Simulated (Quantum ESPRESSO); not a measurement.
Here is a Quantum ESPRESSO 7.5 calculation.

scf.in

```
&CONTROL
  calculation = 'scf'
  prefix = 'pwscf'
  outdir = './tmp'
  pseudo_dir = './pseudo'
/
&SYSTEM
  ibrav = 0
  nat = 2
  ntyp = 2
  ecutwfc = 58
  nbnd = 30
  occupations = 'smearing'
  smearing = 'fd'
  degauss = 0.00367493
  noncolin = .true.
  lspinorb = .true.
  force_symmorphic = .true.
/
&ELECTRONS
  conv_thr = 4d-10
  electron_maxstep = 120
  mixing_beta = 0.5
/
ATOMIC_SPECIES
Hf   178.4900 Hf.upf
S     32.0600 S.upf
CELL_PARAMETERS angstrom
   3.3851959966    0.0000000000    0.0000000000
  -1.6925979983    2.9316657298    0.0000000000
   0.0000000000    0.0000000000    3.4292359600
ATOMIC_POSITIONS crystal
Hf     0.0000000000    0.0000000000    0.0000000000
S      0.6666666667    0.3333333333    0.5000000000
K_POINTS automatic
12 12 8 0 0 0
```

Contents of nscf.in:

```
&CONTROL
  calculation = 'nscf'
  prefix = 'pwscf'
  outdir = './tmp'
  pseudo_dir = './pseudo'
/
&SYSTEM
  ibrav = 0
  nat = 2
  ntyp = 2
  ecutwfc = 58
  nbnd = 318
  occupations = 'smearing'
  smearing = 'fd'
  degauss = 0.00367493
  noncolin = .true.
  lspinorb = .true.
  force_symmorphic = .true.
/
&ELECTRONS
  conv_thr = 1d-08
  diago_full_acc = .true.
  diago_thr_init = 1d-06
/
ATOMIC_SPECIES
Hf   178.4900 Hf.upf
S     32.0600 S.upf
CELL_PARAMETERS angstrom
   3.3851959966    0.0000000000    0.0000000000
  -1.6925979983    2.9316657298    0.0000000000
   0.0000000000    0.0000000000    3.4292359600
ATOMIC_POSITIONS crystal
Hf     0.0000000000    0.0000000000    0.0000000000
S      0.6666666667    0.3333333333    0.5000000000
K_POINTS automatic
3 3 4 0 0 0
```

Potentials or basis: PseudoDojo 0.4 FR PBEsol standard.

Command:

```console
$ OMP_NUM_THREADS=1 pw.x -in scf.in > scf.out
$ OMP_NUM_THREADS=1 pw.x -in nscf.in > nscf.out
```

Task: Predict the band gap on the k mesh, mean-field level.

Result: 0.10 eV, indirect (least direct gap 0.33 eV).

Caveat: the k mesh is coarse (spacing up to 0.71 Å⁻¹), so the values aren't converged; an odd mesh through Γ misses points on the zone boundary, where band edges often lie.

Run time: the PBEsol single point with spin-orbit coupling behind this (2 atoms in its input) took 7.4 min on one thread of Intel Xeon at 2.5 GHz (Skylake/Cascade Lake). The host was shared with other jobs.
